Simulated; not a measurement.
Input of a run:

input.yaml

```yaml
crystal:
  lattice:
    - [0.0, 2.8084536552, 2.8084536552]
    - [2.8084536552, 0.0, 2.8084536552]
    - [2.8084536552, 2.8084536552, 0.0]
  atoms:
    - { symbol: Se, position: [0.5, 0.5, 0.5] }
    - { symbol: Ge, position: [0.0, 0.0, 0.0] }
hamiltonian:
  xc: lda
  pseudopotentials: { kind: paw, core: small }
kpoints:
  mp_grid: { grid: [8, 8, 8] }
scf:
  occupations: { method: fixed }
output:
  forces: true
  stress: true
  eigenvalues: true
  xc_energy_on_converged_density: [pbe, pbesol, rpbe, revpbe, blyp, r2scan]
  write_density: true
  write_potential: true
  elf: true
  volumetric_format: npy
```

Potentials or basis: built-in PAW.

Run with:

```sh
$ dft run input.yaml --threads 1 --pin off --max-ram 2560MiB --backend cpu --events-out ev --progress --plain --runs-dir out
```

Task: What does it give for the band gap on the k mesh?

Result: 0.16 eV, direct.

Task: Estimate the pressure.

Result: -3.4 GPa.

Caveat: the PAW data sets come from PBE, with cores solved anew for the run's functional, which leaves a small shift of forces and pressure. A k mesh can miss the band edges.

Run time: the run behind this (2 atoms in its input) took 2.6 s of wall time on one thread of AMD EPYC 7B13 (Zen 3), with a peak memory of 0.45 GiB. The host was shared, so the time is rough. The program was a development build.
